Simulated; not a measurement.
Al₂CdS₄ (I-4) from a database of computed structures was relaxed with 4 functionals in a PAW code, cell and atoms free, the symmetry of the start kept (meshes: PBE 6×6×6, r2SCAN 6×6×6, PBEsol 6×6×6, LDA 6×6×6). (Simulation; spin polarisation is off.)

The PBEsol result:
```cif
data_structure
_symmetry_space_group_name_H-M 'I-4'
_symmetry_Int_Tables_number 82
_cell_length_a 5.5253
_cell_length_b 5.5253
_cell_length_c 10.1382
_cell_angle_alpha 90.000
_cell_angle_beta 90.000
_cell_angle_gamma 90.000
_cell_volume 309.50
loop_
_atom_site_label
_atom_site_type_symbol
_atom_site_symmetry_multiplicity
_atom_site_Wyckoff_symbol
_atom_site_fract_x
_atom_site_fract_y
_atom_site_fract_z
_atom_site_occupancy
Al1 Al 2 c 0.00000 0.50000 0.25000 1
Al2 Al 2 b 0.50000 0.50000 0.00000 1
Cd1 Cd 2 a 0.00000 0.00000 0.00000 1
S1 S 8 g 0.77220 0.23190 0.36391 1
```

Space group I-4 (No. 82), tetragonal; a = 5.525 Å, c = 10.138 Å in the conventional setting, 22.11 Å³ an atom. Al is surrounded by 4 S at 2.26 Å; Cd is surrounded by 4 S at 2.52 Å; S is surrounded by 2 Al at 2.26 Å and 1 Cd at 2.52 Å.

Problem. Order the functionals by the relaxed volume, smallest first.
A. PBE
B. LDA
C. PBEsol
D. r2SCAN

Solution. B (21.31 Å³/atom), C (22.11 Å³/atom), D (22.75 Å³/atom), A (23.30 Å³/atom).

Problem. How does the cell change with r2SCAN?

Solution. a = 5.596 Å, c = 10.169 Å; the volume differs by +2.9 % from PBEsol's. Around Al lie 4 S at 2.26 Å; around Cd lie 4 S at 2.55 Å (further sites aren't listed).

Problem. What lattice does LDA give?

Solution. a = 5.438 Å, c = 10.090 Å; the volume differs by -3.6 % from PBEsol's. Around Al lie 4 S at 2.25 Å; around Cd lie 4 S at 2.49 Å (further sites aren't listed).

Problem. Held at the r2SCAN cell, what mean stress does LDA find, and does its sign point to its own minimum?

Solution. Yes. LDA -2.55 GPa, and its relaxed volume is -6.3 % from r2SCAN's. Compression counts positive, so a positive stress asks for a larger cell.

Wall time of the runs with 7 atoms in the input: LDA single point, 12 s; PBE band structure, 20 s; PBE relaxation, 35 s; LDA relaxation, 35 s; PBEsol relaxation, 37 s; r2SCAN relaxation, 82 s. They ran on 2 threads of AMD EPYC 7R13 (Zen 3). Launch command: `dft run input.yaml --threads 2 --pin off --max-ram 29491MiB --backend cpu --events-out ev --progress --plain --runs-dir out`. Each time covers all that its run computed. The hosts were shared, and the program was a development build.
